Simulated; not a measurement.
# ZnS (Wurtzite-2H) under changes of volume

One of the cells (19.603 Å³/atom); the others are scaled copies at fixed shape and fractional positions:

```xyz
4
Lattice="3.8110 0.0000 0.0000 -1.9055 3.3004 0.0000 0.0000 0.0000 6.2340" Properties=species:S:1:pos:R:3 pbc="T T T"
Zn    1.9055    1.1001    3.1170
Zn    0.0000    2.2003    0.0000
S     1.9055    1.1001    5.5171
S     0.0000    2.2003    2.4001
```

- Program: an electronic-structure code
- Functional: r2SCAN
- Potentials or basis: all-electron LAPW, scalar-relativistic
- Cutoff: 264 eV (chosen from the basis error)
- Basis error allowed: 0.002 eV/atom
- k mesh: 8 × 8 × 5
- Occupations: fermi-dirac, width 0.05 eV
- Spin: no spin polarisation

```csv
volume (Å³/atom),energy over the lowest point (meV/atom),pressure (GPa),gap on the mesh (eV),largest force (eV/Å)
18.427,20.52,5.7,3.13,0.400
18.819,9.07,3.7,3.03,0.370
19.211,2.39,1.8,2.93,0.343
19.603,0.00,0.2,2.83,0.318
19.995,?,?,?,?
20.387,6.41,-2.7,2.63,0.272
20.779,14.47,-3.9,2.54,0.251
```

**Question.** What does the run at 19.995 Å³/atom give?

**Answer.** Energy over the lowest point 1.47 meV/atom; pressure -1.3 GPa; gap on the mesh 2.73 eV; largest force 0.294 eV/Å.

Worked out: A Birch-Murnaghan fit of order 3 (a polynomial in V^(-2/3)) to the other rows has its minimum at 19.64 Å³/atom with B0 = V·E''(V) = 78 GPa and B' = 4.3 at fixed shape and positions, which overstates the stiffness. It gives 1.47 meV/atom at 19.995 Å³/atom, against the run's 1.47, and -dE/dV = -1.3 GPa, against -1.3. A straight line through the other rows of the gap, of slope -4.94 eV per unit of ln V (its deformation potential), gives 2.73 eV, against the run's 2.73.

Energies are extrapolated to zero smearing.

Run times: 7 timed runs behind this (r2SCAN single point; inputs of 4 atoms) took 26 to 27 s of wall time each (median 27 s), on 2 threads of Arm Neoverse V2. Launch command: `dft run input.yaml --threads 2 --pin off --max-ram 8192MiB --backend cpu --events-out ev --progress --plain --runs-dir out`. The hosts were shared with other jobs. The program was a development build.
